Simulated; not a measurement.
# NiO$_{2}$: checking an input

The cell (3 atoms) is NiO$_{2}$ in the coordinates of a database entry, unrelaxed (space group C2/m). Forces or pressure are large there, so the entry is far from the computed equilibrium and may be faulty or of a sample under other conditions. Source: COD entry 1522025; it may be a high-temperature, high-pressure or metastable form.

These are results of a development build ahead of 0.2.0, DFT, PBE+U, PAW, plane waves, scalar-relativistic, not measurements.

```yaml
crystal:
  lattice:
    - [2.4377, -1.40705, 0.0]
    - [2.4377, 1.40705, 0.0]
    - [-1.60732, 0.0, 4.52531]
  atoms:
    - { symbol: Ni, position: [0.0, 0.0, 0.0], spin: 2.0 }
    - { symbol: O, position: [0.738, 0.738, 0.231] }
    - { symbol: O, position: [0.262, 0.262, 0.769] }
magnetization:
  spin_polarized: true
hamiltonian:
  xc: pbe
  pseudopotentials: { kind: paw }
  hubbard: { sites: [{ species: Ni, l: d, u_eff: 6.2 }] }
basis:
  ecutwfc: 420
kpoints:
  mp_grid: { grid: [10, 10, 5] }
scf:
  occupations: { method: gaussian, width: 0.05 }
  lower_state_search: "off"
  n_extra_bands: 0
  max_iter: 100
output:
  forces: true
  stress: true
```

A semilocal functional without U tends to delocalise d and f electrons, and can give a metal where the real compound is an insulator. Gaps of semilocal functionals run low against measured ones. With one magnetic atom in the cell its copies can only be parallel; orders in a larger cell may lie lower. Only one magnetic start was run, with no search, so the state need not be the lowest.

Launched as:
```sh
dft run input.yaml --threads 2 --pin off --max-ram 5120MiB --backend cpu --events-out ev --progress --plain --runs-dir out
```

Machine: 2 threads of Arm Neoverse V2 (shared host).

Does the program run this input?

No, it refuses it: inconsistent input (scf.n_extra_bands): n_bands = 15 cannot host the net starting moment |Σ_I m_I| = 2.0000 μB: with N_el = 30 the majority spin channel must hold (N_el + |M|)/2 = 16.0000 electrons at no more than one per band — at least 16 bands (15 bands cap the reachable moment at 2·n_bands − N_el = 0.0000 μB) [...]

What has to change?

The setting at fault is “0 bands beyond the filled ones”: with Gaussian smearing of 0.05 eV and the automatic number of bands the same cell converges in 18 iterations, a moment on the metal, largely cancelled by opposed main-group moments, site moments Ni1 0.69, O2 -0.32, O3 -0.32 μB, total 0.00 μB per cell, a gap of 0.14 eV on the k-mesh. Changes that cure it: 12 bands beyond the filled ones (18 iterations).
